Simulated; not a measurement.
## Density of states of LuNiC$_{2}$

```
Lu Ni C
1.0
     3.44770    0.00000    0.00000
     0.00000    2.22836    2.95700
     0.00000   -2.22836    2.95700
Lu Ni C
1 1 2
Cartesian
  0.0000 0.0000 5.9035
  1.7239 0.0000 2.3000
  1.7239 0.6870 4.1335
  1.7239 -0.6870 4.1335
```

Structure from Materials Project entry mp-1001603 (possibly hypothetical), not relaxed further.

Spin polarisation is left out, and whether a magnetic state lies lower isn't shown here.

Spin–orbit coupling is left out, though it moves levels of the heavy atoms by tenths of an eV or more.

Computed with an electronic-structure code, DFT, PBE, all-electron LAPW, scalar-relativistic.

Numerical set-up: a Γ-centred 10×9×9 k mesh, Fermi–Dirac smearing of 0.05 eV, basis error target 1 meV/atom, no spin polarisation.

States per eV and cell, averaged over 0.4 eV, from -5.8 to 3.6 eV, with energies (bin centres) from the Fermi level; empty bins are left out. The partial columns, the largest 3 alone, are projections on Löwdin-orthogonalised atomic shells (those that the program's projection atoms carry: the occupied ones and, for some elements, an empty d or f shell; other empty shells have no column), summed over atoms of an element. Weights on diffuse s and p shells depend on that basis and aren't pure angular character.

| E (eV) | total | Lu 4f | Ni 3d | C 2p |
| --- | --- | --- | --- | --- |
| -5.7 | 4.00 | 0.65 | 0.72 | 2.07 |
| -5.3 | 2.79 | 1.11 | 0.27 | 1.13 |
| -4.9 | 33.20 | 31.64 | 0.51 | 0.70 |
| -4.5 | 1.68 | 0.88 | 0.20 | 0.48 |
| -4.1 | 0.50 | 0.07 | 0.20 | 0.17 |
| -3.7 | 3.01 | 0.12 | 1.63 | 0.75 |
| -3.3 | 6.14 | 0.11 | 4.02 | 1.04 |
| -2.9 | 4.03 | 0.05 | 3.18 | 0.33 |
| -2.5 | 3.26 | 0.02 | 2.54 | 0.36 |
| -2.1 | 3.38 | 0.01 | 2.56 | 0.39 |
| -1.7 | 3.38 | 0.02 | 2.34 | 0.63 |
| -1.3 | 1.32 | 0.01 | 0.81 | 0.30 |
| -0.9 | 0.97 | 0.00 | 0.42 | 0.23 |
| -0.5 | 0.95 | 0.00 | 0.30 | 0.25 |
| -0.1 | 0.95 | 0.00 | 0.28 | 0.26 |
| 0.3 | 1.37 | 0.00 | 0.39 | 0.35 |
| 0.7 | 0.88 | 0.00 | 0.24 | 0.24 |
| 1.1 | 0.95 | 0.00 | 0.24 | 0.30 |
| 1.5 | 2.38 | 0.01 | 0.49 | 0.88 |
| 1.9 | 2.27 | 0.01 | 0.41 | 0.74 |
| 2.3 | 1.70 | 0.00 | 0.25 | 0.48 |
| 2.7 | 1.35 | 0.00 | 0.15 | 0.36 |
| 3.1 | 1.10 | 0.00 | 0.11 | 0.30 |
| 3.5 | 1.06 | 0.00 | 0.08 | 0.24 |

(1) Where is the centre of the filled Lu 4f states between -14 eV and the top of the filled states?

Answers

(1) -4.98 eV from the Fermi level.

Run time: the run behind this (4 atoms in its input) took 6.2 min of wall time on one thread (processor not recorded). Launch command: `dft run input.yaml --threads 1 --pin off --max-ram 3072MiB --backend cpu --events-out ev --progress --plain --runs-dir out`. The program was a development build.
